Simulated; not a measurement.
# GaAgSe2: one candidate structure, part 2 of 2

Aim: relax GaAgSe2 from this start, structure reported for this formula (I-42d, No. 122), and see where it ends.

DFT PBE, scalar-relativistic, plane waves, PAW.

## Step 4: Relaxation repeated from the new cell

input.yaml reads:

```yaml
crystal:
  lattice:
    - [-3.0247326247, 3.0247326247, 5.6281691067]
    - [3.0247326247, -3.0247326247, 5.6281691067]
    - [3.0247326247, 3.0247326247, -5.6281691067]
  atoms:
    - { symbol: Ga, position: [0.5, 0.5, 0.0] }
    - { symbol: Ga, position: [0.25, 0.75, 0.5] }
    - { symbol: Ag, position: [0.0, 0.0, 0.0] }
    - { symbol: Ag, position: [0.75, 0.25, 0.5] }
    - { symbol: Se, position: [0.375, 0.4038646064, 0.5288646064] }
    - { symbol: Se, position: [0.5961353936, 0.125, 0.9711353936] }
    - { symbol: Se, position: [0.875, 0.8461353936, 0.4711353936] }
    - { symbol: Se, position: [0.1538646064, 0.625, 0.0288646064] }
basis:
  ecutwfc: 420
kpoints:
  mp_grid: { grid: [8, 8, 8] }
hamiltonian:
  xc: pbe
scf:
  occupations: { method: gaussian, width: 0.01 }
output:
  forces: true
  stress: true
  eigenvalues: true
relax:
  adjacent_minimum: "off"
  f_tol: 0.01
  max_steps: 80
  cell: { stress_tol: 0.05 }
```

On the command line:

```bash
> dft run input.yaml --threads 1 --pin off --max-ram 2560MiB --backend cpu --events-out ev --progress --plain --runs-dir out
```

What it wrote, cut to the lines that bear on the results:

```text
Warning: RAYON_NUM_THREADS=1 ignored (pool sized by the plan → 1); use --threads N
[...]
Pseudopotentials: kind: paw
Pseudopotential: Ga, paw, valence charge 13, recommended cutoff 420 eV (normal), Ga.paw
Pseudopotential: Ag, paw, valence charge 19, recommended cutoff 420 eV (normal), Ag.paw
Pseudopotential: Se, paw, valence charge 16, recommended cutoff 420 eV (normal), Se.paw
Functional definition: PBE
[...]
Crystal: 8 atoms, lattice volume = 205.969 Å³
Basis set: ecut = 420 eV, 4051 PW (Γ), exchange–correlation on 96×96×96 points (8 copies of the dense FFT grid, shifted against one another)
Bands: 77, of which v1, the nominal top of the filled ones, is band 64 counted from 1 (63 counted from 0)
Symmetry: 8 space group operations
Space group: I-42d (ITA 122), of the structure as read, at distance tolerance 5.9e-5 Å
k-points: 59 of 512 (time reversal used)
[...]
  P = ⅓ Tr σ = -0.0233 GPa (-0.233 kbar)
--- Band table (eV; the first three rows and the last of 59) ---
[...]
--- Relaxed structure (1 steps of the walk, 1 accepted, 1 SCFs on fresh bases) ---
  F+E_penalty+E_count = -44627.09343420 eV   max|allowed force component| = 8.194e-3 eV/Å   (the final SCF, on the basis selected at the relaxed cell)
  cell:  # Å, volume = 205.9686 Å³
    - [-3.0247326247, 3.0247326247, 5.6281691067]
    - [3.0247326247, -3.0247326247, 5.6281691067]
    - [3.0247326247, 3.0247326247, -5.6281691067]
  atoms:
    - { symbol: Ga, position: [0.49999999999999994, 0.49999999999999994, 0.0] }
    - { symbol: Ga, position: [0.25, 0.7499999999999999, 0.5] }
    - { symbol: Ag, position: [0.0, 0.0, 0.0] }
    - { symbol: Ag, position: [0.7499999999999999, 0.25, 0.5] }
    - { symbol: Se, position: [0.375, 0.40386460640000005, 0.5288646064] }
    - { symbol: Se, position: [0.5961353936, 0.12500000000000006, 0.9711353936] }
    - { symbol: Se, position: [0.8749999999999999, 0.8461353935999999, 0.4711353936] }
    - { symbol: Se, position: [0.15386460639999994, 0.625, 0.028864606400000048] }
```

Run time: 3.9 min. Hardware: 1 thread of Arm Neoverse V2, shared host; peak memory 0.9 GiB.

The steps of the relaxation:

```
step  energy from step 1 (eV/cell)  largest force component (eV/Å)  pressure (GPa)  volume (Å³)
   1                        0.0000                          0.0082           -0.02       205.97
   2                        0.0000                          0.0082           -0.02       205.97
```

Step 1 is the start. Step 2 repeats the geometry before it on a plane-wave basis chosen anew for that cell, so its energy need not be comparable with the rows above.

Lengths and angles in the start's conventional setting:

|  | before | after | change |
| --- | --- | --- | --- |
| a (Å) | 6.049 | 6.049 | 0.0 % |
| b (Å) | 6.049 | 6.049 | 0.0 % |
| c (Å) | 11.256 | 11.256 | 0.0 % |
| volume (Å³/atom) | 25.75 | 25.75 | 0.0 % |
| shortest distance (Å) | 2.461 | 2.461 | 0.0 % |
| space group (0.01 Å) | I-42d | I-42d | same |

The run keeps the 8 symmetry operations of the start, so it could not have lowered the symmetry.

## Step 5: Results

What follows sums up all 2 parts. Changes of volume or cell count from the first structure of part 1.

Formation energies count from the elements, computed with the same settings in runs not shown here.

| quantity | value |
| --- | --- |
| cell (conventional) | a = 6.049 Å, b = 6.049 Å, c = 11.256 Å, α = 90.00°, β = 90.00°, γ = 90.00° |
| space group | I-42d (No. 122) |
| volume | 25.75 Å³/atom |
| gap on the mesh | 0.22 eV |
| formation energy from the elements | -0.454 eV/atom |

**Reading.** The space group stayed I-42d, and from the first guess the volume went from 24.26 to 25.75 Å³/atom. With -0.45 eV/atom it lies under the elements, which doesn't yet make it stable against other compounds of them.
